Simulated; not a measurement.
## ZnBr2 under strains and displacements

Computed with an electronic-structure code, DFT PBEsol, scalar-relativistic, plane waves, PAW.

Settings: cutoff 420 eV, Γ-centred mesh 6×6×4 on the computed 3-atom cell, Gaussian smearing of 0.02 eV; no spin polarisation.

Reference cell:

```
Zn Br
1.0
     3.16047   -2.14053    0.00000
     3.16047    2.14053    0.00000
    -1.24067    0.00000    6.95584
Zn Br
1 2
Direct
  0.00000 0.00000 0.00000
  0.26661 0.26661 0.79160
  0.73339 0.73339 0.20840
```

Each variant moves atoms of this cell by the vectors given, if any (Å), and then applies a symmetric strain (tensor components, Cartesian axes). The reference cell isn't relaxed at this level. Energies are per atom at zero smearing, counted from the lowest variant. Pressure is positive in compression.

1. strain (xx yy zz yz xz xy, %) 4.33 4.30 4.76 0.00 -1.00 0.00; moves: Zn1 (0.066, 0.000, -0.092); Br2 (-0.028, 0.000, -0.027); Br3 (-0.039, 0.000, 0.119)
2. no strain; moves: Zn1 (0.027, 0.207, -0.085)
3. strain (xx yy zz yz xz xy, %) 5.09 1.59 -5.66 0.00 -0.39 0.00; moves: Br2 (0.051, 0.000, -0.111); Br3 (-0.051, 0.000, 0.111)
4. strain (xx yy zz yz xz xy, %) 2.17 3.24 3.53 -0.22 -0.18 -1.00; moves: Zn1 (-0.016, 0.001, 0.029); Br2 (-0.008, 0.010, -0.002); Br3 (0.024, -0.011, -0.027)
5. strain (xx yy zz yz xz xy, %) -1.59 -3.09 -5.34 0.00 -1.75 0.00; moves: Br2 (0.073, 0.000, 0.003); Br3 (-0.073, 0.000, -0.003)
6. no strain; moves: Zn1 (-0.362, 0.038, 0.091)
7. strain (xx yy zz yz xz xy, %) 4.19 5.87 4.74 0.00 1.00 0.00; moves: Br2 (-0.020, 0.000, -0.031); Br3 (0.020, 0.000, 0.031)

(1) Order the variants by energy, lowest first.

(2) Order them by pressure, highest first.

Each cell of ZnBr2 holds layers, and where no dispersion correction was added their binding is poorly described.

Results:

(1) 5 (0.0 meV/atom), 2 (19.4 meV/atom), 4 (68.5 meV/atom), 3 (85.5 meV/atom), 7 (134.7 meV/atom), 1 (202.5 meV/atom), 6 (212.0 meV/atom).

(2) 6 (1.48 GPa), 5 (-0.01 GPa), 2 (-1.95 GPa), 4 (-3.79 GPa), 7 (-4.95 GPa), 3 (-5.12 GPa), 1 (-5.46 GPa).

Run times: 7 timed runs behind this (PBEsol single point; inputs of 3 atoms) took 8.8 to 26 s of wall time each (median 13 s), on one thread (processor not recorded). Launch command: `dft run input.yaml --threads 1 --pin off --max-ram 1331MiB --backend cpu --events-out ev --progress --plain --runs-dir out`. The program was a development build.
